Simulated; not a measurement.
Theory: DFT PBE, scalar-relativistic, plane waves, PAW. All cells share a 420 eV cutoff and Γ-centred k meshes spaced at most about 0.3 Å⁻¹ (about 0.25 or finer for metals, 2π included). No spin polarisation.

Temperature and zero-point effects are left out.

Two relaxed structures of SiTe2:

A.

Space group P4/nmm:1 (No. 129). a = 5.193 Å, b = 5.193 Å, c = 6.645 Å, α = 90.00°, β = 90.00°, γ = 90.00°
```json
{"atom": "Si", "site": "2c", "symmetry": "4mm", "x": "0.0000", "y": "0.5000", "z": "0.8748"}
{"atom": "Te", "site": "2a", "symmetry": "-4m2", "x": "0.0000", "y": "0.0000", "z": "0.0000"}
{"atom": "Te", "site": "2c", "symmetry": "4mm", "x": "0.0000", "y": "0.5000", "z": "0.4958"}
```

B.

Space group P-3m1 (No. 164). a = 3.797 Å, b = 3.797 Å, c = 7.296 Å, α = 90.00°, β = 90.00°, γ = 120.00°
```json
{"atom": "Si", "site": "1a", "symmetry": "-3m.", "x": "0.0000", "y": "0.0000", "z": "0.0000"}
{"atom": "Te", "site": "2d", "symmetry": "3m.", "x": "0.3333", "y": "0.6667", "z": "0.7769"}
```

**Question.** Which is lower in energy, and by how much?

**Answer.** B is lower, by 141 meV/atom. A has space group P4/nmm (No. 129), 29.9 Å³/atom and no gap on its mesh; B has the cadmium iodide type, space group P-3m1 (No. 164), 30.4 Å³/atom and no gap. Counting Te atoms around Si (those within 1.25 times the shortest such distance or 1.15 times the sum of covalent radii), A has Si 5 and B has Si 6. Even the lower one lies +0.05 eV/atom against the reference forms of the elements (uncorrected), so neither is stable at this level. Origin: A, invented; B, reached from a Materials Project cell. Checks on B: no imaginary mode on a 2×2×1 q mesh.

No dispersion correction is applied, so the spacing and binding between layers, chains or molecules are poorly described (P4/nmm, P-3m1), and this can change margins and order among such cells. Spin–orbit coupling, which can matter for Te, is left out. The zero gap of P4/nmm, P-3m1 may come from the functional, which often closes small gaps. Cells relaxed within their symmetry can be saddle points.
